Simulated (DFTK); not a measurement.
## Ag in DFTK: the effect of Hubbard term

Ag:

```xyz
1
Lattice="0.0000 2.0427 2.0427 2.0427 0.0000 2.0427 2.0427 2.0427 0.0000" Properties=species:S:1:pos:R:3 pbc="T T T"
Ag    0.0000    0.0000    0.0000
```

Alike in all runs:

| Quantity | Value |
| --- | --- |
| Program | DFTK 0.8.2 |
| Task | band structure |
| Functional | PBEsol |
| Potentials or basis | dojo.nc.sr.pbesol.v0_4_1.standard.upf (PBEsol) |
| Cutoff | 1116 eV |
| k mesh | 6 × 6 × 6 |
| Occupations | fermi-dirac, width 0.05 eV |
| Spin | no spin polarisation |
| Start of the occupations | half filled (the program's default) |
| Valence electrons | Ag 19 |
| SCF tolerance on the density | 1e-06 |
| Symmetries used | no |

```csv
Hubbard term,pressure (GPa)
Ag d U = 0 eV,?
Ag d U = 1.5 eV,-1.2
Ag d U = 3 eV,-0.2
Ag d U = 4.5 eV,1.0
Ag d U = 6 eV,2.0
Ag d U = 8 eV,3.0
```

Problem. What does the run with Hubbard term Ag d U = 0 eV give?

Solution. Pressure -2.0 GPa.

Worked out: A parabola through the other rows of the pressure, of slope 0.889 GPa per eV there, extrapolates to -2.5 GPa, against the run's -2.0.

Caveats: all runs use coarse meshes; the Hubbard orbitals reach further out than in other programs, which can move energies by up to some tens of meV an atom; U without spin polarisation on a metal has little footing; the U is typed as a test and isn't derived for this compound.

Cost: 6 timed runs behind this (PBEsol+U band structure) took 7.4 to 9.3 min of wall time each (median 7.7 min), on one thread of Intel Xeon Platinum 8375C (Ice Lake). Launch command: `julia --threads=1 run.jl`. The hosts were shared with other jobs.
